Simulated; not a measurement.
# Two runs on Ga

The cell is COD entry 9012723, as deposited and not checked against the literature; nothing was relaxed. The listed cell was then made from it by scaling, straining or moving an atom.

First run: DFT, r2SCAN, all-electron LAPW, scalar-relativistic.

Command: `dft run input.yaml --threads 1 --pin off --max-ram 2048MiB --backend cpu --events-out ev --progress --plain --runs-dir out` The run took 14 s on 1 thread of Intel(R) Xeon(R) Platinum 8488C (Sapphire Rapids), with other jobs on the host.

```yaml
crystal:
  lattice:
    - [-1.3850247009, 1.3850247009, 2.1988746855]
    - [1.3850247009, -1.3850247009, 2.1988746855]
    - [1.3850247009, 1.3850247009, -2.1988746855]
  atoms:
    - { symbol: Ga, position: [0.0, 0.0, 0.0] }
kpoints:
  mp_grid: { grid: [16, 16, 16] }
scf:
  occupations: { method: fermi_dirac, width: 0.03 }
hamiltonian:
  xc: r2scan
  pseudopotentials: { kind: all_electron, lapw: { basis_error: 0.001 } }
output:
  forces: true
  stress: true
  eigenvalues: true
```

Result: converged; pressure 3.97 GPa; 6 SCF iterations.

The input is then changed:

```diff
@@ -9,5 +9,5 @@
   mp_grid: { grid: [16, 16, 16] }
 scf:
-  occupations: { method: fermi_dirac, width: 0.03 }
+  occupations: { method: gaussian, width: 0.05 }
 hamiltonian:
   xc: r2scan
```

(1) What does the second run give?

Answers

(1) It converged; energy at zero smearing 0.0 meV/atom from the first run; pressure 3.96 GPa; 6 SCF iterations.
